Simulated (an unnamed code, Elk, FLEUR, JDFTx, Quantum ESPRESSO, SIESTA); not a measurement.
**InAs: 6 runs at one level of theory**

```
In As
1.0
     0.00000    3.01800    3.01800
     3.01800    0.00000    3.01800
     3.01800    3.01800    0.00000
In As
1 1
Direct
  0.00000 0.00000 0.00000
  0.75000 0.75000 0.75000
```

Alike in all runs: task equation of state; functional LDA; k mesh 8 × 8 × 8; occupations fermi-dirac, width 0.05 eV; no spin polarisation; no spin-orbit coupling. LDA stands for any of its common fits.

```tsv
program and potentials	plane-wave cutoff (eV)	notes	equilibrium volume (Å³/atom)	bulk modulus (GPa)
FLEUR, all-electron, FLAPW	-	-	?	?
Elk, all-electron APW+lo, large basis	-	-	27.37	60.1
SIESTA, files PseudoDojo sr-lda-0.4.1-standard, DZP (energy shift 0.003 Ry; two zetas on semicore shells)	-	atomic basis	27.37	61.1
unnamed code, all-electron LAPW, scalar-relativistic	-	-	27.36	60.1
Quantum ESPRESSO, PseudoDojo 0.4.1 SR LDA standard	1088	-	27.32	60.3
JDFTx, PseudoDojo-SR-LDA-0.4.1-standard	1088	-	27.32	60.3
```

Problem. Estimate from the other rows what the run with FLEUR, all-electron, FLAPW gave.

Solution. Equilibrium volume 27.35 Å³/atom; bulk modulus 60.2 GPa. The other rows, which needn't bracket it: equilibrium volume 27.32 to 27.37; bulk modulus 60.1 to 61.1.

Cost: LDA equation of state in the unnamed code, 3.8 min on one thread. The hosts were shared, so the times are rough. The unnamed code was a development build. The version of Quantum ESPRESSO was 7.5.
